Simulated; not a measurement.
## Defect calculation, host AlN

Level of theory: DFT PBE, scalar-relativistic, plane waves, PAW. Settings: 420 eV cutoff, 2×2×2 k-mesh, shifted by half a step, Gaussian smearing of 0.01 eV, collinear spin in charge 0 alone.

Host crystal, relaxed:

```xyz
2
Lattice="0.0000 2.2016 2.2016 2.2016 0.0000 2.2016 2.2016 2.2016 0.0000" Properties=species:S:1:pos:R:3 pbc="T T T"
Al    0.0000    0.0000    0.0000
N     3.3024    3.3024    3.3024
```

Supercell of 32 atoms, rows in host cell vectors: 1 1 -3; -3 1 1; 1 1 1. Atoms relax at the host's cell, keeping the symmetry that the supercell leaves at the site. The cell is small, so energies carry finite-size errors of tenths of an eV. The host's Kohn–Sham gap is 3.31 eV. Atoms are taken from and returned to the elements' standard states. Charged cells are corrected for image charges with the computed static dielectric tensor (mean 8.7) and aligned with the host's potential at far atoms (alignment terms reach 0.20 eV; the program doubts the alignment in some charges, where it is up to 0.20 eV). No band-filling term is added, and the Fermi level counts from the host's valence band top.

The defect is a foreign atom on a N site at (0.750, 0.750, 0.750) of the host cell.

```json
{"charge": "+1", "E_f at the valence band top (eV)": "4.79", "over the neutral state (eV)": "-0.12", "moment (μB)": "0.00", "largest move (Å)": "0.10", "atoms near the site": "4 Al at 2.00 Å"}
{"charge": "0", "E_f at the valence band top (eV)": "4.91", "over the neutral state (eV)": "0.00", "moment (μB)": "1.00", "largest move (Å)": "0.05", "atoms near the site": "4 Al at 1.96 Å"}
{"charge": "-1", "E_f at the valence band top (eV)": "5.87", "over the neutral state (eV)": "0.97", "moment (μB)": "0.00", "largest move (Å)": "0.03", "atoms near the site": "4 Al at 1.91 Å"}
```

Among the charges computed the stable one is +1 at the valence band top, changing to 0 at 0.12 eV, changing to -1 at 0.97 eV. In charge +1, 0 the cell has partly filled bands: a level of the defect may be part filled, the carrier may sit in the host's bands, or levels may cross between the k points, so transitions that involve it are doubtful. Without the alignment that the program doubts, the level (+1/0) would lie at -0.08 eV, outside the gap, so these runs don't decide whether the defect changes charge there.

(1) Which element is it? Judge by the nearest distance in charge 0 and covalent radii.
A. C
B. Li
C. Ba
D. Hf
E. Bi

Answers

(1) A. The nearest neighbour is Al at 1.96 Å, and the summed covalent radii with Al are 3.36 Å for Ba, 2.69 Å for Bi, 1.97 Å for C, 2.96 Å for Hf, 2.49 Å for Li, so C fits best. Bonds can miss such sums by a tenth of an ångström or more.

This zinc-blende form isn't the usual stable structure of the compound.

Cost: 7 of the runs behind this took 1.1 to 29 s of wall time each (median 4 s), on 1 to 4 threads of AMD EPYC 9R45 (Zen 5), where recorded. Of these: PBE single point, 1.1 s on 4 threads; PBE relaxation (3 runs), 14 to 29 s each on 4 threads. Launch command of the longest: `dft run input.yaml --threads 4 --pin off --max-ram 6144MiB --backend cpu --events-out ev --progress --plain --runs-dir out`. This isn't a like-for-like benchmark. Some machines were shared, so the times are rough. The program was a development build.
